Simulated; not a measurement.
Input file:

```yaml
crystal:
  lattice:
    - [6.2014901226, 0.0, 0.0]
    - [0.0, 6.2014901226, 0.0]
    - [0.0, 0.0, 28.1221371171]
  atoms:
    - { symbol: Ta, position: [0.5, 0.5, 0.2844734014] }
    - { symbol: Ta, position: [0.5, 0.0, 0.2844734014] }
    - { symbol: Ta, position: [0.0, 0.5, 0.2844734014] }
    - { symbol: Ta, position: [0.0, 0.0, 0.2844734014] }
    - { symbol: "N", position: [0.25, 0.25, 0.2844734014] }
    - { symbol: "N", position: [0.25, 0.75, 0.2844734014] }
    - { symbol: "N", position: [0.75, 0.25, 0.2844734014] }
    - { symbol: "N", position: [0.75, 0.75, 0.2844734014] }
    - { symbol: Ta, position: [0.75, 0.75, 0.3624389504] }
    - { symbol: Ta, position: [0.75, 0.25, 0.3624389504] }
    - { symbol: Ta, position: [0.25, 0.75, 0.3624389504] }
    - { symbol: Ta, position: [0.25, 0.25, 0.3624389504] }
    - { symbol: "N", position: [0.5, 0.5, 0.3624389504] }
    - { symbol: "N", position: [0.5, 0.0, 0.3624389504] }
    - { symbol: "N", position: [0.0, 0.5, 0.3624389504] }
    - { symbol: "N", position: [0.0, 0.0, 0.3624389504] }
    - { symbol: Ta, position: [0.001085722, -0.0265447245, 0.4433141818] }
    - { symbol: Ta, position: [-0.0007192091, 0.5283925827, 0.4424857157] }
    - { symbol: Ta, position: [0.499664635, -0.0286056113, 0.4430515654] }
    - { symbol: Ta, position: [0.501321054, 0.5259676971, 0.4434777261] }
    - { symbol: "N", position: [0.7502562382, 0.7508182319, 0.4676050136] }
    - { symbol: "N", position: [0.7502336106, 0.2497777251, 0.4421586436] }
    - { symbol: "N", position: [0.2500077166, 0.748146297, 0.4674044857] }
    - { symbol: "N", position: [0.2512350564, 0.2488600327, 0.4420876605] }
    - { symbol: "N", position: [0.0027794274, 0.0257504154, 0.5144689393] }
    - { symbol: "N", position: [-0.0002152711, 0.4763546157, 0.5139226808] }
    - { symbol: "N", position: [0.497637583, 0.0209886247, 0.5153710221] }
    - { symbol: "N", position: [0.5012223636, 0.4726717827, 0.5146552149] }
    - { symbol: H, position: [1.000750298, 0.1764480804, 0.529528177] }
    - { symbol: H, position: [0.8616656975, 0.4796098197, 0.5338098023] }
    - { symbol: H, position: [0.3567273959, 0.0139840282, 0.534366537] }
    - { symbol: H, position: [0.5014506323, 0.5868037084, 0.5409401487] }
    - { symbol: H, position: [-0.0050179697, 0.9080890058, 0.5399061671] }
    - { symbol: H, position: [0.1308660379, 0.4936457435, 0.5355947659] }
    - { symbol: H, position: [0.6254013675, 0.994597715, 0.5375885838] }
    - { symbol: H, position: [0.5016918325, 0.3186558926, 0.5284102916] }
    - { symbol: H, position: [0.7518627335, 0.7488275689, 0.5040676647] }
    - { symbol: H, position: [0.7510631857, 0.2451012314, 0.4791187103] }
    - { symbol: H, position: [0.2499259998, 0.7484606951, 0.5038833067] }
    - { symbol: H, position: [0.2451739427, 0.2550111434, 0.4790215759] }
    - { symbol: Mo, position: [0.952928837, 0.6612410173, 0.6426390999] }
    - { symbol: F, position: [0.97804959, 0.9422951768, 0.6638669788] }
    - { symbol: F, position: [0.9269717064, 0.3849140918, 0.6158258268] }
    - { symbol: F, position: [1.183682245, 0.7137546858, 0.5993264145] }
    - { symbol: F, position: [0.7168554211, 0.6108480798, 0.6810746486] }
    - { symbol: F, position: [0.7646973448, 0.7597414107, 0.5932027903] }
    - { symbol: F, position: [1.1450941, 0.5596156017, 0.6874018651] }
basis:
  ecutwfc: 420
kpoints:
  mp_grid: { grid: [3, 3, 1] }
hamiltonian:
  xc: pbe
  dispersion: d3bj
scf:
  occupations: { method: gaussian, width: 0.1 }
output:
  forces: true
  eigenvalues: true
  write_density: true
  volumetric_format: npy
efield:
  axis: 3
  dipole_correction: true
  ramp_width: 0.04
```

Run as
```bash
dft run input.yaml --threads 8 --pin off --max-ram 20480MiB --backend cpu --events-out ev --progress --plain --runs-dir out
```

The calculation used an electronic-structure code, DFT PBE+D3(BJ), scalar-relativistic, plane waves, PAW.

Part of what the program printed, abridged (final results; tables in files aren't shown):

```
SCF 1 converged in 37 iterations: F = -135356.882209 eV  dr2 = 1.22e-8
SCF converged after 37 iterations
Free energy (F): -135356.882209 eV
Harris-Foulkes:  -135356.882209 eV  (|F-HF|=1.08e-8)
Internal energy: -135356.735720 eV  (E = F + TS)
E sigma→0 (E₀):  -135356.808964 eV
Entropy (-TS):   -0.146490 eV (-3.117 meV/atom)
Fermi energy:    2.688559 eV
Dipole field:    D = -0.087192 V/Å  (p = -0.521143 e·Å, saw-weighted, corrected)
Work function:   Φ+ = 6.1507 eV   Φ− = 3.6987 eV
Levels:          The Fermi level and band energies are counted from a zero that moves with the ramp; work functions are not
--- Per-component energies (eV) ---
  E_band       = -5397.177065
  E_kinetic    = 8341.186028
  E_local      = -363534.224020  (includes V_loc(G=0)·N_el)
  E_nonlocal   = 1498.344397
  E_hartree    = 177599.461095
  E_xc         = -4351.562752
  E_vxc        = -4651.076309  (∫ρ·V_xc dr)
  E_paw        = -107206.261052  (= ΣΔE_a)
  E_vpaw       = -2209.699750  (= ΣTr[D̂ρ^β])
  E_aug_tail   = 0.000361  (compensation charges beyond the density's cutoff)
  E_efield     = 0.022720  (sawtooth field / dipole correction)
  E_vefield    = -40.635366  (∫n·V_field dr)
  E_ewald      = 152306.066684
  E_disp       = -9.769179  (pairwise vdW)
  E_smearing   = -0.146490  (= −TS)
--- Forces (eV/Å), atoms counted from 1 ---
  atom   1  Ta    -0.00924189     0.19249072     2.06741223
  atom   2  Ta    -0.01564937    -0.15019119     2.16387515
  atom   3  Ta    -0.01008979     0.15614342     2.19077458
  atom   4  Ta    -0.00454962    -0.19922327     2.07099315
  atom   5  N      0.00692031    -0.01606029    -1.15335878
  atom   6  N      0.01220985     0.00113081    -1.67906455
  atom   7  N      0.00569066     0.01314953    -1.14849369
  atom   8  N      0.00469837     0.00248224    -1.68285310
  atom   9  Ta    -0.03412551     0.01651439     0.26715463
  atom  10  Ta    -0.01734402     0.00522335    -0.54130208
  atom  11  Ta     0.01848261     0.00269309     0.22998161
  atom  12  Ta     0.01945419    -0.02654993    -0.54214078
  atom  13  N     -0.00308578    -0.27686124    -0.38666219
  atom  14  N      0.00957735     0.24818614    -0.68654957
  atom  15  N      0.00983734    -0.26086702    -0.78026293
  atom  16  N     -0.00059623     0.28744758    -0.39358836
  atom  17  Ta     0.00605951     0.00221003     0.00866752
  atom  18  Ta    -0.00001719    -0.00401785    -0.00742631
  atom  19  Ta    -0.00552251    -0.00871707    -0.00545192
  atom  20  Ta     0.00500048    -0.00473619    -0.00172900
  atom  21  N      0.00408479    -0.00072872     0.00508493
  atom  22  N      0.00239133     0.00968951    -0.01021990
  atom  23  N      0.00417115     0.01124390    -0.00519822
  atom  24  N     -0.00293123     0.00467781     0.00901528
  atom  25  N     -0.00234982    -0.02014400    -0.00668813
  atom  26  N     -0.01973929    -0.00536063     0.01190911
  atom  27  N      0.00044782    -0.00080335    -0.00083322
  atom  28  N     -0.00442969    -0.00383498     0.00276339
  atom  29  H     -0.00897314     0.01914434    -0.00219715
  atom  30  H      0.01033818    -0.00666056     0.00369626
  atom  31  H      0.00428419    -0.00513766    -0.00056913
  atom  32  H     -0.00080295     0.00536658     0.00364854
  atom  33  H      0.00211709     0.00260359    -0.00068691
  atom  34  H      0.00308269     0.00370984     0.00020041
  atom  35  H     -0.00234794     0.00207672     0.00173882
  atom  36  H      0.00652031     0.00203824    -0.00190175
  atom  37  H     -0.00175891     0.00257976     0.00429914
  atom  38  H     -0.00045565    -0.00097825     0.00583899
  atom  39  H      0.00137033     0.00231646    -0.00312696
  atom  40  H      0.00310430    -0.00247145    -0.00488443
  atom  41  Mo     0.01860441    -0.03457302     0.01629596
  atom  42  F     -0.00042113     0.00072082    -0.00336873
  atom  43  F      0.00125400     0.01978987     0.00364208
  atom  44  F      0.00085177     0.00082946     0.00155900
  atom  45  F      0.00025663     0.00089987     0.00322865
  atom  46  F     -0.00914289     0.00514022    -0.01394943
  atom  47  F     -0.00724764     0.00741665    -0.00918995
--- Band table (eV; the first three rows and the last of 5) ---
  k-point 0: bands = ["-66.7383", "-66.7269", "-66.7096", "-66.6956", "-66.6552", "-66.6499", "-66.1235", "-66.1027", "-65.9322", "-65.9166", "-65.8792", "-65.8510", "-61.8811", "-36.0987", "-36.0333", "-36.0243", "-33.6445", "-33.6107", "-33.6005", "-33.5852", "-33.5173", "-33.4348", "-33.4100", "-33.3013", "-33.2669", "-33.2611", "-33.2600", "-33.2018", "-33.1901", "-33.1356", "-33.0419", "-33.0260", "-33.0193", "-33.0100", "-32.9626", "-32.8777", "-32.8391", "-32.7794", "-32.7757", "-32.7463", "-32.6768", "-32.6374", "-32.6068", "-32.4910", "-32.4536", "-32.4303", "-32.4062", "-32.3577", "-32.3405", "-32.2706", "-32.1641", "-32.1219", "-21.7553", "-21.6678", "-21.6272", "-20.9858", "-20.9 ...
  k-point 1: bands = ["-66.7357", "-66.7278", "-66.7097", "-66.6955", "-66.6547", "-66.6518", "-66.1236", "-66.1028", "-65.9308", "-65.9159", "-65.8802", "-65.8521", "-61.8811", "-36.0988", "-36.0333", "-36.0243", "-33.6256", "-33.5816", "-33.5479", "-33.5245", "-33.5201", "-33.3867", "-33.3511", "-33.2837", "-33.2741", "-33.2514", "-33.2382", "-33.2323", "-33.1926", "-33.1248", "-33.1155", "-33.0850", "-33.0396", "-33.0074", "-32.9974", "-32.8501", "-32.8340", "-32.8300", "-32.8019", "-32.7364", "-32.6693", "-32.6490", "-32.6079", "-32.4888", "-32.4540", "-32.4308", "-32.4039", "-32.3479", "-32.3344", "-32.2768", "-32.2250", "-32.1769", "-21.7413", "-21.6590", "-21.6271", "-20.9858", "-20.9 ...
  k-point 2: bands = ["-66.7342", "-66.7282", "-66.7067", "-66.6999", "-66.6545", "-66.6519", "-66.1185", "-66.1077", "-65.9295", "-65.9182", "-65.8787", "-65.8526", "-61.8811", "-36.0987", "-36.0333", "-36.0243", "-33.5699", "-33.5679", "-33.5469", "-33.5207", "-33.4926", "-33.4223", "-33.4185", "-33.3217", "-33.2997", "-33.2930", "-33.2177", "-33.2116", "-33.1772", "-33.1535", "-33.1343", "-33.1066", "-33.0208", "-32.9824", "-32.9512", "-32.8612", "-32.8072", "-32.7622", "-32.7446", "-32.7360", "-32.7311", "-32.6408", "-32.5667", "-32.5305", "-32.4564", "-32.4422", "-32.4254", "-32.3782", "-32.3696", "-32.3491", "-32.1553", "-32.1307", "-21.7529", "-21.6643", "-21.6315", "-20.9830", "-20.9 ...
  k-point 4: bands = ["-66.7322", "-66.7280", "-66.7071", "-66.7001", "-66.6547", "-66.6532", "-66.1186", "-66.1079", "-65.9281", "-65.9173", "-65.8800", "-65.8536", "-61.8811", "-36.0988", "-36.0333", "-36.0243", "-33.5420", "-33.5240", "-33.5012", "-33.4869", "-33.4588", "-33.3708", "-33.3392", "-33.3358", "-33.2974", "-33.2688", "-33.2270", "-33.2230", "-33.1824", "-33.1750", "-33.1461", "-33.1134", "-33.0914", "-33.0851", "-32.9410", "-32.8304", "-32.8187", "-32.8051", "-32.7750", "-32.7392", "-32.7137", "-32.6343", "-32.5752", "-32.5248", "-32.4490", "-32.4436", "-32.4255", "-32.3777", "-32.3726", "-32.3419", "-32.2143", "-32.1872", "-21.7381", "-21.6563", "-21.6314", "-20.9830", "-20.9 ...
```

Self-consistency was reached.

It took 120 s on 8 threads of Intel(R) Xeon(R) Platinum 8488C (Sapphire Rapids), on a shared host, peak memory 5.8 GiB.

Spin–orbit coupling is left out, which can shift energies with elements as heavy as these. Spin polarisation was left out, and a magnetic state may lie lower.